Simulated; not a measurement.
## A series in volume scale on TaNbCN

All results are calculated. Free energy against uniform scaling of the volume at fixed shape and fractions; periodic cell, basis, potentials, k mesh and filling as listed.

The cell before it is scaled or strained (space group R3m, No. 160):
```
CELL_PARAMETERS angstrom
1.58250 0.91360 5.19180
-1.58250 0.91360 5.19180
0.00000 -1.82730 5.19180
ATOMIC_POSITIONS crystal
Ta 0.25590 0.25590 0.25590
Nb 0.74245 0.74245 0.74245
C 0.99772 0.99772 0.99772
N 0.50393 0.50393 0.50393
```

Settings of every row: functional PBEsol; dispersion none; potentials PAW; wave cutoff 489.8 eV; density cutoff 1959.2 eV; k mesh 9x9x9; k shift 0x0x0; occupations gaussian; smearing width 0.1 eV; spin none.

Limits: coarse k mesh, up to 40 meV an atom off; odd electron count without spin; no spin-orbit coupling, which can matter with elements this heavy; the cell comes from a prototype or a list of computed structures and needn't be the stable phase.

```
row  volume scale  V (Å³/atom)  pressure (GPa)  energy above lowest point (meV/atom)
  1           0.9       10.134           26.77                                    56
  2         0.925       10.415           15.29                                  19.3
  3          0.95       10.697            5.28                                   1.4
  4         0.975       10.978           -3.45                                     0
  5             1        11.26          -11.06                                  12.9
  6         1.025       11.541          -17.69                                  38.3
  7          1.05       11.823          -23.48                                  74.6
  8         1.075       12.104               ?                                     ?
  9           1.1       12.386          -32.88                                 174.3
```

Question: what pressure and energy above lowest point should row 8 give?

Worked fit of pressure. Take u = (V_r/V)^(2/3) − 1 with V_r = 11.119 Å³ an atom, which is twice the finite (Eulerian) strain; such expansions in the strain, on which the Birch-Murnaghan equation of state is built, carry the rest volume and the bulk modulus. The shown rows have u = 0.06379, 0.04457, 0.02613, 0.00854, -0.00837, -0.02453, -0.0401, -0.06941. Least squares give pressure = −7.384 + 450.53 × u + 1267 × u² + 986 × u³ GPa; a parabola predicts inner rows, each left out in turn, worse (root mean square 0.074 against 0.011 GPa). The rows lie off it by 0.00, -0.01, 0.01, -0.01, 0.01, 0.00, 0.00, 0.00. The pressure vanishes at u = 0.0157, or V = 10.86 Å³ an atom, and there the bulk modulus at fixed shape and fractions is B = −V dP/dV = (2/3)(1 + u) dP/du = 332 GPa. Letting shape and atoms relax would as a rule lower it, by much in layered, chain or molecular crystals. The withheld row has u = -0.05502, so the fit gives −7.384 + 450.53 × (-0.05502) + 1267 × (-0.05502)² + 986 × (-0.05502)³ = -28.50 GPa.

The calculation gave -28.51 GPa. The fit lies 0.01 GPa (0.017 % of the column's range) above it, one unit of the last digit.

Worked fit of energy above lowest point. Take u = (V_r/V)^(2/3) − 1 with V_r = 11.119 Å³ an atom, which is twice the finite (Eulerian) strain; such expansions in the strain, on which the Birch-Murnaghan equation of state is built, carry the rest volume and the bulk modulus. The shown rows have u = 0.06379, 0.04457, 0.02613, 0.00854, -0.00837, -0.02453, -0.0401, -0.06941. Least squares give energy above lowest point = 4.79 − 769.7 × u + 24387 × u² + 4186 × u³ meV/atom; a parabola predicts inner rows, each left out in turn, worse (root mean square 0.31 against 0.024 meV/atom). All shown rows lie on it to the printed digit. Its lowest point lies at u = 0.0157, or V = 10.86 Å³ an atom, and the curvature there gives the bulk modulus at fixed shape and fractions, B = (4/9)(1 + u)² E″(u)/V = 333 GPa. Letting shape and atoms relax would as a rule lower it, by much in layered, chain or molecular crystals. The withheld row has u = -0.05502, so the fit gives 4.79 − 769.7 × (-0.05502) + 24387 × (-0.05502)² + 4186 × (-0.05502)³ = 120.3 meV/atom.

The calculation gave 120.3 meV/atom. The fit meets it to the printed digit.

Time and hardware: 9 timed runs behind this (inputs of 4 atoms) took 2.9 to 3.6 s of wall time each (median 3 s), on one thread of AMD EPYC 9R45 (Zen 5). The hosts were shared, so the times are rough. The program was a development build.
